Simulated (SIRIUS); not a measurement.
## CaHCl under changes of volume

One of the cells (16.958 Å³/atom); the others are scaled copies at fixed shape and fractional positions:

```
Ca Cl H
1.0
     3.85100    0.00000    0.00000
     0.00000    3.85100    0.00000
     0.00000    0.00000    6.86100
Ca Cl H
2 2 2
Cartesian
  1.9255 0.0000 5.8593
  0.0000 1.9255 1.0017
  1.9255 0.0000 2.0926
  0.0000 1.9255 4.7684
  1.9255 1.9255 0.0000
  0.0000 0.0000 0.0000
```

| Item | Value |
| --- | --- |
| Program | SIRIUS 7.12.0 |
| Functional | LDA |
| Potentials or basis | all-electron FP-LAPW |
| Cutoff | 168 eV |
| Basis | apw+lo standard |
| k mesh | 7 × 7 × 4 |
| Occupations | fermi-dirac, width 0.05 eV |
| Spin | no spin polarisation |

```csv
volume (Å³/atom),energy over the lowest point (meV/atom),gap on the mesh (eV)
15.941,5.44,3.93
16.280,1.59,3.98
16.619,0.00,4.03
16.958,?,?
17.298,2.84,4.10
17.637,6.89,4.14
17.976,12.52,4.16
```

Question: What does the run at 16.958 Å³/atom give?

Answer: Energy over the lowest point 0.42 meV/atom; gap on the mesh 4.07 eV.

Worked out: A Birch-Murnaghan fit of order 3 (a polynomial in V^(-2/3)) to the other rows has its minimum at 16.71 Å³/atom with B0 = V·E''(V) = 47 GPa and B' = 3.6 at fixed shape and positions, which overstates the stiffness. It gives 0.48 meV/atom at 16.958 Å³/atom, against the run's 0.42. A parabola through the other rows of the gap, of slope 1.91 eV per unit of ln V (its deformation potential) there, gives 4.07 eV, against the run's 4.07.

Energies are extrapolated to zero smearing.

Caveats: an odd mesh through Γ misses points on the zone boundary, where band edges often lie.

Time and hardware: 7 timed runs behind this (LDA equation of state; inputs of 6 atoms) needed 2.9 to 3.3 min of wall time each (median 3.1 min), on one thread of Arm Neoverse V2. The hosts were shared with other jobs, which can slow a run.
